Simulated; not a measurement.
Ni under changes of volume

One of the cells (10.492 Å³/atom); the others are scaled copies at fixed shape and fractional positions:

```
Ni
1.0
     0.00000    1.73757    1.73757
     1.73757    0.00000    1.73757
     1.73757    1.73757    0.00000
Ni
1
Direct
  0.00000 0.00000 0.00000
```

| Item | Value |
| --- | --- |
| Program | unnamed code |
| Functional | r2SCAN |
| Potentials or basis | all-electron LAPW, scalar-relativistic |
| Cutoff | 320 eV (chosen from the basis error) |
| Basis error allowed | 0.001 eV/atom |
| k mesh | 13 × 13 × 13 |
| Occupations | fermi-dirac, width 0.05 eV |
| Spin | collinear spin, ferromagnetic start |
| Starting moments | [1.0] μB |

```csv
volume (Å³/atom),energy over the lowest point (meV/atom),pressure (GPa),moment (μB per cell)
9.862,28.74,15.8,0.67
10.072,12.29,9.9,0.68
10.282,?,?,?
10.492,0.00,0.2,0.71
10.702,2.38,-3.7,0.74
10.912,9.52,-7.2,0.76
11.122,20.96,-10.4,0.79
```

Question: What does the run at 10.282 Å³/atom give?

Answer: Energy over the lowest point 3.01 meV/atom; pressure 4.7 GPa; moment 0.69 μB per cell.

Worked out: A Birch-Murnaghan fit of order 3 (a polynomial in V^(-2/3)) to the other rows has its minimum at 10.50 Å³/atom with B0 = V·E''(V) = 207 GPa and B' = 5.6. It gives 3.03 meV/atom at 10.282 Å³/atom, against the run's 3.01, and -dE/dV = 4.6 GPa, against 4.7. A parabola through the other rows of the moment, of slope 0.0785 μB per Å³/atom there, gives 0.69 μB, against the run's 0.69.

Energies are extrapolated to zero smearing.

Cost: 7 timed runs behind this (r2SCAN single point) needed 15 to 17 s of wall time each (median 16 s), on 2 threads of Intel Xeon Platinum 8488C (Sapphire Rapids). Launch command: `dft run input.yaml --threads 2 --pin off --max-ram 6144MiB --backend cpu --events-out ev --progress --plain --runs-dir out`. The hosts were shared, so the times are rough. The program was a development build.
